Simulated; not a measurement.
# One structure, 3 elements: ZnCu, ZnAg, ZnAu

Plane-wave DFT with scalar-relativistic PAW potentials, cutoff 420 eV, Γ-centred meshes chosen by cell and gap, Gaussian smearing with energies taken to zero width. Every cell was relaxed (cell and atoms) in a run of its own, within the symmetry of its start. Functional: PBEsol.

All members share space group Pm-3m and the same sites; only the element on one set of sites changes (Cu, Ag, Au). Members needn't be the stable form of their composition. Energies over the elements, where given, are against the elements' standard states in the same functional (H₂, N₂, O₂ and halogens uncorrected, Hg as a solid). The first member:

Space group Pm-3m (No. 221). a = 2.908 Å, b = 2.908 Å, c = 2.908 Å, α = 90.00°, β = 90.00°, γ = 90.00°
```
atom site symmetry x y z
  Zn    1b m-3m  0.5000  0.5000  0.5000
  Cu    1a m-3m  0.0000  0.0000  0.0000
```

| compound | V (Å³/atom) | a (Å) | energy over elements (eV/atom) |
| --- | --- | --- | --- |
| ZnCu | 12.29 | 2.908 | -0.105 |
| ZnAu | 15.31 | 3.128 | -0.222 |

Task: Predict the member with Ag.

Result: V (Å³/atom) 15.13, a (Å) 3.116, energy over elements (eV/atom) -0.066. Interpolating linearly in period between Cu and Au would give 13.80 Å³/atom (8.8 % too small), with -0.164 eV/atom over the elements. Over the whole series the volume grows at each step down the group; all are metallic on the mesh; binding against the elements is strongest for Au. Au is hardly larger than Ag here (15.31 against 15.13 Å³/atom), as one expects from the lanthanide contraction and relativistic shrinking of 6s.

Spin-orbit coupling is left out, which matters for the bands of heavy elements.

Timing: 7 timed runs behind this took 0.79 to 23 s of wall time each (median 1.9 s), on 1 to 4 threads of Arm Neoverse V1 (where recorded). Some hosts were shared, and the program was a development build.
